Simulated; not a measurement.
Runs of the program on GeSe. Symmetry: Fm-3m, No. 225, cubic system. The conventional cell has a = 5.617 Å, b = 5.617 Å, c = 5.617 Å, α = 90.00°, β = 90.00°, γ = 90.00°. Se (site symmetry m-3m) has 6 Ge at 2.81 Å as nearest neighbours. Ge (site symmetry m-3m) has 6 Se at 2.81 Å as nearest neighbours. Measurements of this composition are mostly on another form, of space group No. 62.

| task | level | potentials or basis | spin | cell | k mesh | cutoff (eV) | smearing | driver | eos | atoms under strain | other keys | mesh quality | gap on the mesh (eV) | pressure (GPa) |
| --- | --- | --- | --- | --- | --- | --- | --- | --- | --- | --- | --- | --- | --- | --- |
| electrostatic potential | r2SCAN+D4 | built-in PAW | SOC, no magnetisation | cell strained at random at fixed volume | 8 × 8 × 8 | 500 | fermi-dirac 0.05 eV | chain | - | - | kpoints.mp_grid.grid = 8 × 8 × 8; scf.eigensolver.kind = davidson; … | not flagged | none | -0.4 |
| projected density of states | BLYP+D3(BJ) | PseudoDojo standard | non-collinear, ferromagnetic start, SOC | as given | 8 × 8 × 8 | 1170 | fermi-dirac 0.05 eV | chain | - | - | - | not flagged | 0.05 | 0.6 |
| electric field gradients | PBE0 | built-in PAW | SOC, no magnetisation | as given | 4 × 4 × 4 | 420 | fixed | chain | - | - | - | coarse | (b) | 0.4 |
| elastic constants | RPBE+D4 | built-in PAW earlier set | off | as given | 6 × 6 × 6 | 580 | fixed | - | - | clamped | - | not flagged | 0.12 | (a) |

Estimate the missing entries.

(a) -1.4; (b) 0.74.

Caveats: some runs use coarse meshes; the PAW data sets were made with another functional, which shifts forces and pressure a little (some runs); the thresholds are loose for stress (some runs); pairwise dispersion overbinds metals, which lowers pressure and volume (some runs); the potentials were made for another functional, which shifts forces and pressure (some runs); the starting moments weren't kept (some runs); the PAW data sets come from PBE, with cores solved anew for the run's functional, which leaves a small shift of forces and pressure (some runs).

A k mesh can miss the band edges, and rows without SOC leave out spin-orbit coupling on Ge, Se.

A gap of «none» marks a metal or a gap under the smearing width.

Runs at the PBE level aren't shown here.

Time and hardware: 4 timed runs behind this (inputs of 2 atoms) needed 8 s to 2.6 min of wall time each, on 2 threads of Arm Neoverse V2. Among them: RPBE+D4 elastic-constant run, 8 s. The hosts were shared with other jobs. The program was a development build.
